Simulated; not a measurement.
Crystal: InTe.

```
Te In
1.0
     0.00000    3.08000    3.08000
     3.08000    0.00000    3.08000
     3.08000    3.08000    0.00000
Te In
1 1
Cartesian
  3.0800 3.0800 3.0800
  0.0000 0.0000 0.0000
```

| Item | Value |
| --- | --- |
| Program | unnamed code |
| Task | relaxation of cell and atoms |
| Functional | BLYP |
| Dispersion | D4 |
| Potentials or basis | built-in PAW |
| Cutoff | 420 eV (not typed: the program's choice for these potentials) |
| k mesh | 8 × 8 × 8 |
| Occupations | fermi-dirac, width 0.05 eV |
| Spin | no spin polarisation |

At the start: volume 29.22 Å³/atom.

Problem. How do energy, volume and symmetry change on relaxing?

Solution. It ends after 5 steps and the volume is 30.85 Å³/atom (+5.6 %); space group Fm-3m (No. 225, to 0.05 Å).

The path:
```csv
step,energy change (eV),largest force (eV/Å),volume (Å³)
1,0.0000,0.0000,58.44
2,-0.0214,0.0000,62.76
3,-0.0238,0.0000,61.81
4,-0.0239,0.0000,61.69
5,-0.0245,0.0000,61.69
```

Final structure:
```yaml
crystal:
  lattice:
    - [0.00000, 3.13619, 3.13619]
    - [3.13619, 0.00000, 3.13619]
    - [3.13619, 3.13619, 0.00000]
  atoms:
    - { symbol: Te, position: [0.50000, 0.50000, 0.50000] }
    - { symbol: In, position: [0.00000, 0.00000, 0.00000] }
```

Caveat: the plane-wave basis is chosen anew once the cell has moved, so the energies of steps on either side of that aren't comparable; the PAW data sets come from PBE, with cores solved anew for the run's functional, which leaves a small shift of forces and pressure.

The BLYP+D4 cell relaxation behind this (2 atoms in its input) needed 5 s of wall time on 2 threads of Arm Neoverse V1, with a peak memory of 0.36 GiB. Command: `dft run input.yaml --threads 2 --pin off --max-ram 5120MiB --backend cpu --events-out ev --progress --plain --runs-dir out`. The host was shared, so the time is rough. The program was a development build.
